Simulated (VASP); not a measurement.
# FeSi2 (P1) in VASP: relaxation of the atoms with PBEsol

Aim: the relaxation of the atoms of FeSi2 with PBEsol.

Everything below comes from runs of VASP 6.6.1. Logs are shortened: lines on timing, memory, paths and dates and some standing lists are left out, and cuts for length are marked.

### 1 The cell of the first run

The typed cell holds 6 atoms: a = 3.796 Å, b = 3.796 Å, c = 5.128 Å, α = 90.00°, β = 90.00°, γ = 90.00°.

### 2 Relaxation of the atoms, PBEsol, collinear spin, ferromagnetic start (atom 6 moved 0.45 Å)

File INCAR:

```
SYSTEM = FeSi2
PREC = Accurate
ENCUT = 520
EDIFF = 1E-7
ISMEAR = 0
SIGMA = 0.05
LREAL = .False.
LASPH = .True.
NELM = 100
ALGO = Normal
ISIF = 2
LWAVE = .False.
LCHARG = .False.
ISPIN = 2
MAGMOM = 3 3 0 0 0 0
LORBIT = 11
LMAXMIX = 4
GGA = PS
IBRION = 2
NSW = 40
EDIFFG = -0.01
```

File KPOINTS:

```
Automatic mesh
0
Gamma
  7 7 5
  0 0 0
```

File POSCAR:

```
FeSi2
1.0
    2.6840000000      2.6840000000      0.0000000000
    2.6840000000     -2.6840000000      0.0000000000
    0.0000000000      0.0000000000     -5.1280000000
Fe Si
2 4
Direct
    0.0107521300      0.0159763000      0.9967258700
    0.5107521300      0.5159763000      0.9967258700
    0.5107521300      0.0159763000      0.7267258700
    0.0107521300      0.5159763000      0.7267258700
    0.5107521300      0.0159763000      0.2667258700
    0.9462393600      0.4201185200      0.2863706700
```

Potentials or basis: VASP PAW PBE potentials, release 64 (Fe, Si).

Started as:

```console
> cat potpaw_PBE.64/Fe/POTCAR potpaw_PBE.64/Si/POTCAR > POTCAR
> mpirun -np 1 vasp_std > vasp.out
```

OUTCAR:

```text
SYSTEM = FeSi2
   PREC = Accurate
   ENCUT = 520
   EDIFF = 1E-7
   ISMEAR = 0
   LREAL = .False.
   LASPH = .True.
   NELM = 100
   ISIF = 2
   ISPIN = 2
   LORBIT = 11
   GGA = PS
   IBRION = 2
   NSW = 40
   EDIFFG = -0.01

 ion  position               nearest neighbor table
   1  0.011  0.016  0.997-   6 2.15   4 2.35   3 2.35   4 2.35   3 2.35   5 2.35   5 2.35   2 2.68
                             2 2.68   2 2.68   2 2.68   6 2.72
   2  0.511  0.516  0.997-   6 2.25   4 2.35   3 2.35   3 2.35   4 2.35   5 2.35   5 2.35   6 2.63
                             1 2.68   1 2.68   1 2.68   1 2.68
   3  0.511  0.016  0.727-   1 2.35   2 2.35   2 2.35   1 2.35   5 2.36   4 2.68   4 2.68   4 2.68
                             4 2.68   5 2.77
   4  0.011  0.516  0.727-   6 2.30   2 2.35   1 2.35   1 2.35   2 2.35   3 2.68   3 2.68   3 2.68
                             3 2.68   6 2.90
   5  0.511  0.016  0.267-   6 2.26   2 2.35   1 2.35   2 2.35   1 2.35   3 2.36   6 2.64   3 2.77
                             6 2.80   6 3.12
   6  0.946  0.420  0.286-   1 2.15   2 2.25   5 2.26   4 2.30   2 2.63   5 2.64   1 2.72   5 2.80
                             4 2.90   5 3.12

  LATTYP: Found a simple tetragonal cell.
 ALAT       =     3.7957492014
 C/A-ratio  =     1.3509849381

  Lattice vectors:

 A1 = (   2.6840000000,   2.6840000000,   0.0000000000)
 A2 = (   2.6840000000,  -2.6840000000,   0.0000000000)
 A3 = (   0.0000000000,   0.0000000000,  -5.1280000000)

Analysis of symmetry for initial positions (statically):
=====================================================================
 Subroutine PRICEL returns:
 Original cell was already a primitive cell.

 Routine SETGRP: Setting up the symmetry group for a
 simple tetragonal supercell.

 Subroutine GETGRP returns: Found  1 space group operations
 (whereof  1 operations were pure point group operations)
 out of a pool of 16 trial point group operations.

The static configuration has the point symmetry C_1 .

Analysis of symmetry for dynamics (positions and initial velocities):
=====================================================================
 Subroutine PRICEL returns:
 Original cell was already a primitive cell.

 Routine SETGRP: Setting up the symmetry group for a
 simple tetragonal supercell.

 Subroutine GETGRP returns: Found  1 space group operations
 (whereof  1 operations were pure point group operations)
 out of a pool of 16 trial point group operations.

The dynamic configuration has the point symmetry C_1 .

Analysis of structural, dynamic, and magnetic symmetry:
=====================================================================
 Subroutine PRICEL returns:
 Original cell was already a primitive cell.

 Routine SETGRP: Setting up the symmetry group for a
 simple tetragonal supercell.

 Subroutine GETGRP returns: Found  1 space group operations
 (whereof  1 operations were pure point group operations)
 out of a pool of 16 trial point group operations.

The overall configuration has the point symmetry C_1 .

 Subroutine INISYM returns: Found  1 space group operations
 (whereof  1 operations are pure point group operations),
 and found     1 'primitive' translations

----------------------------------------------------------------------------------------

                                     Primitive cell

  volume of cell :      73.8827

  direct lattice vectors                    reciprocal lattice vectors
     2.684000000  2.684000000  0.000000000     0.186289121  0.186289121  0.000000000
     2.684000000 -2.684000000  0.000000000     0.186289121 -0.186289121  0.000000000
     0.000000000  0.000000000 -5.128000000     0.000000000  0.000000000 -0.195007800

  length of vectors
     3.795749201  3.795749201  5.128000000     0.263452601  0.263452601  0.195007800

  position of ions in fractional coordinates (direct lattice)
     0.010752130  0.015976300  0.996725870
     0.510752130  0.515976300  0.996725870
     0.510752130  0.015976300  0.726725870
     0.010752130  0.515976300  0.726725870
     0.510752130  0.015976300  0.266725870
     0.946239360  0.420118520  0.286370670

  ion indices of the primitive-cell ions
   primitive index   ion index
                 1           1
                 2           2
                 3           3
                 4           4
                 5           5
                 6           6

----------------------------------------------------------------------------------------

 KPOINTS: Automatic mesh

Automatic generation of k-mesh.
 Grid dimensions read from file:
 generate k-points for:    7    7    5

 Generating k-lattice:

  Cartesian coordinates                     Fractional coordinates (reciprocal lattice)
     0.026612732  0.026612732  0.000000000     0.142857143  0.000000000  0.000000000
     0.026612732 -0.026612732  0.000000000     0.000000000  0.142857143  0.000000000
     0.000000000  0.000000000 -0.039001560     0.000000000  0.000000000  0.200000000

  Length of vectors
     0.037636086  0.037636086  0.039001560

  Shift w.r.t. Gamma in fractional coordinates (k-lattice)
     0.000000000  0.000000000  0.000000000

 Subroutine IBZKPT returns following result:
 ===========================================

 Found    123 irreducible k-points:

 Following reciprocal coordinates:
            Coordinates               Weight
  0.000000  0.000000  0.000000      1.000000
  0.142857  0.000000  0.000000      2.000000
  0.000000  0.142857  0.000000      2.000000
  0.285714  0.000000  0.000000      2.000000
  0.000000  0.285714  0.000000      2.000000
  0.428571  0.000000  0.000000      2.000000
[... 16 lines left out ...]
  0.285714  0.428571  0.000000      2.000000
  0.428571  0.428571  0.000000      2.000000
 [... further k-points ...]
   k-points           NKPTS =    123   k-points in BZ     NKDIM =    123   number of bands    NBANDS=     23
   number of dos      NEDOS =    301   number of ions     NIONS =      6
   total plane-waves  NPLWV =  31360
   dimension x,y,z NGX =    28 NGY =   28 NGZ =   40
   dimension x,y,z NGXF=    56 NGYF=   56 NGZF=   80
   ions per type =               2   4
   NGX,Y,Z   is equivalent  to a cutoff of  12.26, 12.26, 12.97 a.u.
   NGXF,Y,Z  is equivalent  to a cutoff of  24.53, 24.53, 25.94 a.u.
 SYSTEM =  FeSi2
   PREC   = accura    normal or accurate (medium, high low for compatibility)
   ISTART =      0    job   : 0-new  1-cont  2-samecut
   ICHARG =      2    charge: 1-file 2-atom 10-const
   ISPIN  =      2    spin polarized calculation?
   LNONCOLLINEAR =      F non collinear calculations
   LSORBIT =      F    spin-orbit coupling
   LASPH  =      T    aspherical Exc in radial PAW
   ENCUT  =  520.0 eV  38.22 Ry    6.18 a.u.   7.06  7.06  9.53*2*pi/ulx,y,z
   NELM   =    100;   NELMIN=  2; NELMDL= -5     # of ELM steps
   EDIFF  = 0.1E-06   stopping-criterion for ELM
   LREAL  =      F    real-space projection
   EDIFFG = -.1E-01   stopping-criterion for IOM
   NSW    =     40    number of steps for IOM
   IBRION =      2    ionic relax: 0-MD 1-quasi-New 2-CG
   NFREE  =      1    steps in history (QN), initial steepest desc. (CG)
   ISIF   =      2    stress and relaxation
   ISYM   =      2    0-nonsym 1-usesym 2-fastsym
   POTIM  = 0.5000    time-step for ionic-motion
   TEBEG  =    0.0;   TEEND  =   0.0 temperature during run
   PSTRESS=    0.0 pullay stress
   NELECT =      32.0000    total number of electrons
   NUPDOWN=      -1.0000    fix difference up-down
   EMIN   =  10.00;   EMAX   =-10.00  energy-range for DOS
   EFERMI =   0.00;   METHOD = LEGACY
   ISMEAR =     0;   SIGMA  =   0.05  broadening in eV -4-tet -1-fermi 0-gaus
   EFERMI_NEDOS =   21; number of points for ismear=-14 and -15
   IALGO  =     38    algorithm
   IMIX   =      4    mixing-type and parameters
     AMIX     =   0.40;   BMIX     =  1.00
     AMIX_MAG =   1.60;   BMIX_MAG =  1.00
  volume/ion in A,a.u.               =      12.31        83.10
  Fermi-wavevector in a.u.,A,eV,Ry     =   1.238636  2.340683 20.874330  1.534220
  Thomas-Fermi vector in A             =   2.373153
   LORBIT       =     11    0 simple, 1 ext, 2 COOP (PROOUT), +10 PAW based schemes
   GGA     = PS    functional components
   LHFCALC =     F    Hartree Fock is set to
   AEXX    =    0.0000 exact exchange contribution
   IVDW    =     0    specifies the selected vdW correction
   LEPSILON=     F    determine dielectric tensor
   LRPA    =     F    only Hartree local field effects (RPA)
 conjugate gradient relaxation of ions
 spin polarized calculation
 Gauss-broadening in eV      SIGMA  =   0.05
  energy-cutoff  :      520.00
  volume of cell :       73.88
 maximum number of plane-waves:      2007
   NGX = 15   NGY = 15   NGZ = 19

--------------------------------------- Ionic step        1  -------------------------------------------

 number of electron      32.0000000 magnetization      -0.0544827

 number of electron      32.0000000 magnetization       0.0003473

 Free energy of the ion-electron system (eV)
  ---------------------------------------------------
  ext. energy  EPLUGINS =         0.00000000
  ---------------------------------------------------
  free energy    TOTEN  =       -43.15646187 eV

  energy without entropy =      -43.15326866  energy(sigma->0) =      -43.15486526

------------------------ aborting loop because EDIFF is reached ----------------------------------------

  FORCE on cell =-STRESS in cart. coord.  units (eV):
  Direction    XX          YY          ZZ          XY          YZ          ZX
  --------------------------------------------------------------------------------------
  -------------------------------------------------------------------------------------
  Total        3.2395786      0.2185321      0.5923898     -0.2323749      0.6446143     -1.6601349
  in kB       70.2515765      4.7389578     12.8462140     -5.0391446     13.9787226    -36.0006994
  external PRESSURE =      29.2789161 kB  Pullay stress =       0.0000000 kB
[... 101 lines left out ...]
  FREE ENERGIE OF THE ION-ELECTRON SYSTEM (eV)
  ---------------------------------------------------
  free  energy   TOTEN  =       -43.6727853718 eV

  energy  without entropy=      -43.6696063026  energy(sigma->0) =      -43.67119584

[... ionic steps 4 to 13 ...]

--------------------------------------- Ionic step       14  -------------------------------------------

 number of electron      31.9999978 magnetization       0.0000022

------------------------ aborting loop because EDIFF is reached ----------------------------------------
[... 75 lines left out ...]
--------------------------------------- Ionic step       16  -------------------------------------------

 number of electron      31.9999978 magnetization       0.0000019

 Free energy of the ion-electron system (eV)
  ---------------------------------------------------
  ext. energy  EPLUGINS =         0.00000000
  ---------------------------------------------------
  free energy    TOTEN  =       -43.89768894 eV

  energy without entropy =      -43.89455749  energy(sigma->0) =      -43.89612321

 E-fermi :   9.9005     XC(G=0): -12.0807

 val. band max:        9.8995839619   @ k =  -0.1429   0.4286   0.0000
 cond. band min:       9.9163108613   @ k =   0.0000   0.1429   0.0000
 fundamental gap:      0.0167268994
 Fermi energy:         9.9004758182

 spin component 1

 k-point     1 :       0.0000    0.0000    0.0000
  band No.  band energies     occupation
      1      -4.0302      1.00000
      2       0.7320      1.00000
      3       1.9385      1.00000
      4       2.1795      1.00000
      5       5.3034      1.00000
      6       5.3034      1.00000
[... 613 lines left out ...]
     22      12.4807      0.00000
     23      16.4642      0.00000

 [... further k-points ...]

 spin component 2

 k-point     1 :       0.0000    0.0000    0.0000
  band No.  band energies     occupation
      1      -4.0302      1.00000
      2       0.7320      1.00000
      3       1.9385      1.00000
      4       2.1795      1.00000
      5       5.3034      1.00000
      6       5.3034      1.00000
[... 613 lines left out ...]
     22      12.4807      0.00000
     23      16.4642      0.00000

 [... further k-points ...]

------------------------ aborting loop because EDIFF is reached ----------------------------------------

  FORCE on cell =-STRESS in cart. coord.  units (eV):
  Direction    XX          YY          ZZ          XY          YZ          ZX
  --------------------------------------------------------------------------------------
  -------------------------------------------------------------------------------------
  Total       -0.6250379     -0.6250414     -0.9574909     -0.0000021     -0.0015260     -0.0032537
  in kB      -13.5542008    -13.5542772    -20.7635778     -0.0000455     -0.0330928     -0.0705579
  external PRESSURE =     -15.9573519 kB  Pullay stress =       0.0000000 kB
[... 21 lines left out ...]
  FREE ENERGIE OF THE ION-ELECTRON SYSTEM (eV)
  ---------------------------------------------------
  free  energy   TOTEN  =       -43.8976889386 eV

  energy  without entropy=      -43.8945574912  energy(sigma->0) =      -43.89612321

 reached required accuracy - stopping structural energy minimisation

 total charge

# of ion       s       p       d       tot
------------------------------------------
    1        0.465   0.699   6.697   7.861
    2        0.465   0.699   6.697   7.861
    3        0.733   0.894   0.000   1.627
    4        0.733   0.894   0.000   1.627
    5        0.733   0.894   0.000   1.627
    6        0.733   0.894   0.000   1.627
--------------------------------------------------
tot          3.863   4.972  13.393  22.228

 magnetization (x)

# of ion       s       p       d       tot
------------------------------------------
    1       -0.000  -0.000   0.000   0.000
    2       -0.000  -0.000   0.000   0.000
    3       -0.000  -0.000   0.000  -0.000
    4       -0.000  -0.000   0.000  -0.000
    5       -0.000  -0.000   0.000  -0.000
    6       -0.000  -0.000   0.000  -0.000
--------------------------------------------------
tot         -0.000  -0.000   0.000   0.000
```

It took 38 min on 1 thread of AMD EPYC 9R45 (Zen 5), shared host; peak memory 0.39 GiB.

Results:

| Property | Result |
| --- | --- |
| Free energy | -43.8977 eV |
| Energy gained by relaxing | 123.5 meV/atom |
| Ionic steps | 16 |
| Pressure after relaxing | -1.6 GPa |
| Band gap on the k mesh | none (metal or under the smearing width) |
| Net moment | 0.00 μB per cell |
| Valence electrons inside the program's atomic spheres | Fe 7.86; Si 1.63 |

Forces on the atoms (eV/Å):
```
Fe  -0.002  0.000  0.002
Fe  -0.002  0.000  0.001
Si   0.000  0.000 -0.001
Si   0.000  0.000  0.000
Si   0.001  0.001  0.000
Si   0.002  0.000 -0.002
```

Step by step:
| step | energy change (eV) | largest force (eV/Å) | pressure (GPa) |
| --- | --- | --- | --- |
| 1 | 0.0000 | 3.5321 | 2.93 |
| 2 | -0.4983 | 1.5706 | -0.53 |
| 3 | -0.5163 | 1.4929 | -0.65 |
| 4 | -0.6764 | 0.6349 | -1.21 |
| 5 | -0.6781 | 0.6862 | -1.17 |
| 6 | -0.7177 | 0.3977 | -1.55 |
| 7 | -0.7232 | 0.3340 | -1.66 |
| 8 | -0.7380 | 0.1176 | -1.52 |
| 9 | -0.7385 | 0.1555 | -1.48 |
| 10 | -0.7407 | 0.0980 | -1.64 |
| 11 | -0.7407 | 0.0797 | -1.62 |
| 12 | -0.7411 | 0.0328 | -1.58 |
| 13 | -0.7411 | 0.0382 | -1.58 |
| 14 | -0.7412 | 0.0117 | -1.61 |
| 15 | -0.7412 | 0.0105 | -1.59 |
| 16 | -0.7412 | 0.0030 | -1.60 |

Final structure:
```
Fe Si
1.0
     2.68400    2.68400    0.00000
     2.68400   -2.68400    0.00000
     0.00000    0.00000   -5.12800
Fe Si
2 4
Direct
  0.00003 0.00002 0.00003
  0.50002 0.50002 0.99999
  0.50003 0.00000 0.72804
  0.00003 0.50001 0.72805
  0.49994 0.99999 0.27195
  0.99994 0.49995 0.27193
```

Caveat: the starting moments collapsed, and a magnetic state may lie lower; the PAW data sets were made with another functional, which shifts forces and pressure a little.
